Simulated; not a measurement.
# AgBr: the effect of functional

AgBr:

```
CELL_PARAMETERS angstrom
0.00000 2.88916 2.88916
2.88916 0.00000 2.88916
2.88916 2.88916 0.00000
ATOMIC_POSITIONS crystal
Ag 0.00000 0.00000 0.00000
Br 0.50000 0.50000 0.50000
```

The cell isn't the ideal one: volume scaled by 1.02.

Alike in all runs:

| Property | Result |
| --- | --- |
| Program | unnamed code |
| Task | single point |
| Potentials or basis | all-electron LAPW, scalar-relativistic |
| Cutoff | 211 eV (chosen from the basis error) |
| Basis error allowed | 0.001 eV/atom |
| k mesh | 8 × 8 × 8 |
| Occupations | fermi-dirac, width 0.05 eV |
| Spin | no spin polarisation |

```tsv
functional	gap on the mesh (eV)	pressure (GPa)
LDA	?	?
PBEsol	0.51	-2.5
r2SCAN	1.30	0.2
```

Q: What does the run with functional LDA give?

A: gap on the mesh 0.38 eV; pressure -4.9 GPa.

A k mesh can miss the band edges.

Timing: 3 timed runs behind this (inputs of 2 atoms) took 7.4 to 8.4 s of wall time each, on one thread of AMD EPYC 7R13 (Zen 3). The hosts were shared, so the times are rough. The program was a development build.
